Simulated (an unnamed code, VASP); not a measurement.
# One calculation of HgS, two programs

```
Hg S
1.0
     0.00000    3.28786    2.32451
     3.28786    0.00000    2.32451
     3.28786    3.28786    0.00000
Hg S
1 1
Direct
  0.00000 0.00000 0.00000
  0.75000 0.75000 0.75000
```

Alike in both runs: task single point; functional PBEsol; k mesh 16 × 16 × 16; occupations gaussian, width 0.15 eV; no spin polarisation.

|  | VASP | unnamed code |
| --- | --- | --- |
| version | VASP 6.6.1 | unnamed code |
| potentials or method | VASP PAW PBE potentials, release 64 (Hg, S) | scalar-relativistic, plane waves, PAW |
| plane-wave cutoff (eV) | 520 | 420 |
| valence electrons in the cell | 18 | 26 |

|  | VASP | unnamed code | unnamed code less VASP |
| --- | --- | --- | --- |
| gap on the k mesh at the Fermi level (eV) | none | none | - |
| pressure (GPa) | -2.2 | -2.5 | -0.33 |
| largest component of the traceless stress (GPa) | 2.63 | 2.74 | +0.106 |

A gap of «none» marks a metal or a gap that the smearing closes. With one functional, cell and mesh, what is left measures potentials, basis and numerics. The two sets of potentials don't hold the same shells in valence.

Caveats: the PAW data sets were made with another functional, which shifts forces and pressure a little (VASP). The runs have no spin-orbit coupling, so splittings on Hg are missing.

Run times:

- unnamed code: 17 s of wall time on 1 thread (processor not recorded), started by `dft run input.yaml --threads 1 --pin off --max-ram 1228MiB --backend cpu --events-out ev --progress --plain --runs-dir out`.

Each run was timed once on a host shared with other jobs, which can slow it. A run may also have computed things that aren't shown. The unnamed code was a development build.
